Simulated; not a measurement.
ThTe:

```xyz
2
Lattice="3.8380 0.0000 0.0000 0.0000 3.8380 0.0000 0.0000 0.0000 3.8380" Properties=species:S:1:pos:R:3 pbc="T T T"
Th    1.9190    1.9190    1.9190
Te    0.0000    0.0000    0.0000
```

| Quantity | Value |
| --- | --- |
| Program | unnamed code |
| Task | single point |
| Functional | PBE |
| Potentials or basis | built-in PAW |
| Cutoff | 420 eV (not typed: the program's choice for these potentials) |
| k mesh | 7 × 7 × 7 |
| Occupations | fermi-dirac, width 0.05 eV |
| Spin | no spin polarisation |

On this cell: pressure 1.1 GPa; largest force zero by symmetry; band gap on the k mesh none (metal or under the smearing width).

The same run follows on a disturbed copy (atoms moved at random, drawn with an rms of 0.05 Å):

```
Th Te
1.0
     3.83800    0.00000    0.00000
     0.00000    3.83800    0.00000
     0.00000    0.00000    3.83800
Th Te
1 1
Direct
  0.49367 0.50315 0.49717
  0.99287 0.00682 0.01221
```

Task: What does the disturbed cell give?

Result: The energy (extrapolated to zero smearing) moves by +3.8 meV/atom; pressure 1.2 GPa; largest force 0.258 eV/Å; band gap on the k mesh none (metal or under the smearing width).

Forces in eV/Å, atoms in the order of the input:
```
Th  -0.013  0.062  0.250
Te   0.013 -0.061 -0.250
```

Stress tensor (GPa, compression positive):
```
 1.22  0.00 -0.01
 0.00  1.22  0.05
-0.01  0.05  1.18
```

Caveats: spin-orbit coupling is left out, which moves the levels of the heavy elements.

Cost: of two timed runs behind this (PBE single point; inputs of 2 atoms), the shorter needed 0.93 s of wall time and the longer 9.5 s, on 2 threads of Arm Neoverse V1. Launch command: `dft run input.yaml --threads 2 --pin off --max-ram 5120MiB --backend cpu --events-out ev --progress --plain --runs-dir out`. The hosts were shared with other jobs. The program was a development build.
